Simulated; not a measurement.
## In₂Bi: checking dH/dP = V

Method: DFT r2SCAN, scalar-relativistic, plane waves, PAW. Run with 500 eV cutoff, 6×6×6 k-mesh, Gaussian smearing of 0.10 eV, no spin polarisation.

The relaxed crystal:

```xyz
6
Lattice="5.6412 0.0000 0.0000 -2.8206 4.8855 0.0000 0.0000 0.0000 6.3594" Properties=species:S:1:pos:R:3 pbc="T T T"
In    0.0000    0.0000    0.0000
In    0.0000    0.0000    3.1797
In    0.0000    3.2570    4.7695
In    2.8206    1.6285    1.5898
Bi    0.0000    3.2570    1.5898
Bi    2.8206    1.6285    4.7695
```

Cell and atoms were relaxed at each target pressure within the start's symmetry (P6_3/mmc), at zero temperature; other phases can be more stable under pressure. H = E + PV with P the target; E is the free energy at the smearing used, whose derivative the pressure is, per atom and counted from zero pressure. The mesh named is that at zero pressure; some other pressures ran on another.

Spin–orbit coupling is left out, which can shift energies with elements as heavy as these.

| P (GPa) | V (Å³/atom) | E − E0 (meV) | H − H0 (meV) |
| --- | --- | --- | --- |
| 0 | 29.211 | 0.0 | 0.0 |
| 3 | 27.349 | 16.3 | 528.4 |
| 8 | 25.274 | 85.3 | 1347.3 |
| 15 | 23.383 | 194.2 | 2383.4 |
| 30 | 20.968 | 523.0 | 4449.2 |
| 60 | 18.320 | 1240.4 | 8101.3 |

**Question.** Thermodynamics gives dH/dP = V along a relaxed path. Integrate V over P by the trapezoid rule and compare with the computed enthalpies.

**Answer.** With 1 eV/Å³ = 160.22 GPa, each step adds the mean volume times ΔP / 160.22:
```tsv
P (GPa)	∫V dP (meV)	H − H0 (meV)	difference (meV)
3	529.5	528.4	1.1
8	1350.6	1347.3	3.3
15	2413.6	2383.4	30.2
30	4489.7	4449.2	40.5
60	8168.0	8101.3	66.7
```

V(P) curves upward, so the trapezoid rule runs high; integrating a smooth curve through the same points (P as a polynomial of degree 4 in ln V) puts that excess at about 42.8 meV at 60 GPa, against the 66.7 meV found. What is left comes from the shape of V(P) between points this far apart, and from the mesh, the smearing and the stress tolerance.

**Question.** At 60 GPa, how much of the enthalpy change is stored energy and how much is the PV term?

**Answer.** E rises by 1240 meV/atom and PV is 60 × 18.320 / 160.22 = 6861 meV/atom, so PV makes 85 % of ΔH. So between rival structures at high pressure a small difference in volume can outweigh the difference in energy: 1 % of this volume is worth 68.6 meV/atom at this pressure.

**Question.** What bulk modulus do the lowest pressures give, and how is the compression shared among the axes?

**Answer.** From the pressures that the runs reached, -2.98 GPa (32.148 Å³) and 2.99 GPa (27.349 Å³), B = −ΔP/Δln V = 5.97 / 0.1617 = 37 GPa, a mean over that range. The linear compressibilities −Δln(length)/ΔP are 11.38 along a, 11.38 along b, 4.28 along c (in TPa⁻¹). With fixed angles they add up to 1/B: 27.05 against 27.05. Softest: a and b, at 42 % of the volume change per axis.

Cost: 7 of the runs behind this (inputs of 6 atoms) took 2 to 6.7 min of wall time each (median 5.8 min), on one thread of Arm Neoverse V1. For example: r2SCAN cell relaxation, 5 min. Launch command: `dft run input.yaml --threads 1 --pin off --max-ram 2560MiB --backend cpu --events-out ev --progress --plain --runs-dir out`. The hosts were shared, and the program was a development build.
